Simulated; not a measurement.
Runs of the program on CaGe2Pd2. It takes space group I4/mmm (No. 139, tetragonal). Conventional cell: a = 4.309 Å, b = 4.309 Å, c = 10.112 Å, α = 90.00°, β = 90.00°, γ = 90.00°. Pd (site symmetry -4m2) is surrounded by 4 Ge at 2.50 Å. Ge (site symmetry 4mm) has 1 Ge at 2.50 Å and 4 Pd at 2.50 Å as nearest neighbours. Around Ca (site symmetry 4/mmm) lie 8 Ge at 3.29 Å and 8 Pd at 3.32 Å. The cell is a database's computed one.

```tsv
level	gap on the mesh (eV)	pressure (GPa)	relaxed volume (Å³/atom)	largest force (eV/Å)
PBEsol+D3(BJ)-ATM	none	0.0	17.77	0.01
PBEsol+D3(BJ)	none	0.0	(a)	0.01
PBEsol+D4	none	0.0	18.05	0.01
PBEsol	none	0.0	18.38	-
```

Alike in all rows: task relaxation of cell and atoms; potentials or basis built-in PAW; no spin polarisation; cell relaxed; k mesh 9 × 9 × 9; cutoff (eV) 420; smearing fermi-dirac 0.05 eV.

Fill in the values left out.

(a) 17.65.

Caveats: the plane-wave basis is chosen anew once the cell has moved, so the energies of steps on either side of that aren't comparable; the PAW data sets come from PBE, with cores solved anew for the run's functional, which leaves a small shift of forces and pressure; pairwise dispersion overbinds metals, which lowers pressure and volume (some runs).

A k mesh can miss the band edges, and the runs leave out spin-orbit coupling on Ge, Pd.

A gap of «none» marks a metal or a gap under the smearing width.

Timing: 4 timed runs behind this (inputs of 5 atoms) took 79 to 94 s of wall time each, on one thread of Intel Xeon at 2.3 GHz. Among them: PBEsol cell relaxation, 79 s; PBEsol+D4 cell relaxation, 94 s; PBEsol+D3(BJ) cell relaxation, 94 s. The times give a sense of scale, and aren't a controlled comparison. The hosts were shared with other jobs. The program was a development build.
